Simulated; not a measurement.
# WS2 polymorphs, one row open

Computed with an electronic-structure code, DFT PBE+D3(BJ), scalar-relativistic, plane waves, PAW. Settings: cutoff 420 eV, Γ-centred meshes spaced at most about 0.3 Å⁻¹, and about 0.25 Å⁻¹ or finer for metals (2π included), Gaussian smearing. No spin polarisation.

Temperature and zero-point effects are left out. Rows are sorted by volume; energies count from the lowest form computed. Coordination counts S atoms around W (those within 1.25 times the shortest such distance or 1.15 times the sum of covalent radii). The table shows 5 of 6 forms computed.

```tsv
row	form	source	atoms	coordination	V (Å³/atom)	gap on mesh (eV)	ΔE (meV/atom)
1	cadmium iodide type, P-3m1	invented	3	W 6	17.3	0	?
2	3R molybdenite type, R3m	COD	3	W 6	17.4	0.91	0
3	2H molybdenite type, P6_3/mmc	Materials Project, matches COD	6	W 6	17.4	0.89	0
4	P2_1/m	invented	6	W 6	17.8	0	191
5	P-6m2	Materials Project	9	W 6	18.0	0.99	11
```

The cell of row 1:

Space group P-3m1 (No. 164). a = 3.188 Å, b = 3.188 Å, c = 5.885 Å, α = 90.00°, β = 90.00°, γ = 120.00°
| atom | site | symmetry | x | y | z |
| --- | --- | --- | --- | --- | --- |
| W | 1a | -3m. | 0.0000 | 0.0000 | 0.0000 |
| S | 2d | 3m. | 0.6667 | 0.3333 | 0.7329 |

Question: How far above the lowest form does the open row lie?

Answer: 290 meV/atom, which puts it above row 4, the highest in the table. Counting S atoms around W, row 1 and the lowest form (row 3) both have W 6. Shaken at random and relaxed again, this cell falls into a cell with space group P2_1/m (No. 11), 100 meV/atom lower, so it is a saddle point or a shallow minimum.

The lowest form is a structure that the Crystallography Open Database (COD) lists. Another listed form, in R3m, lies only 1 meV/atom higher, within the functional's error.

These runs have no spin–orbit coupling, which can matter for W. Kohn–Sham gaps at this level usually fall short of measured ones. Cells without such a test can be saddle points. Some candidate types were left out of the draw beforehand, so a known form may be missing.
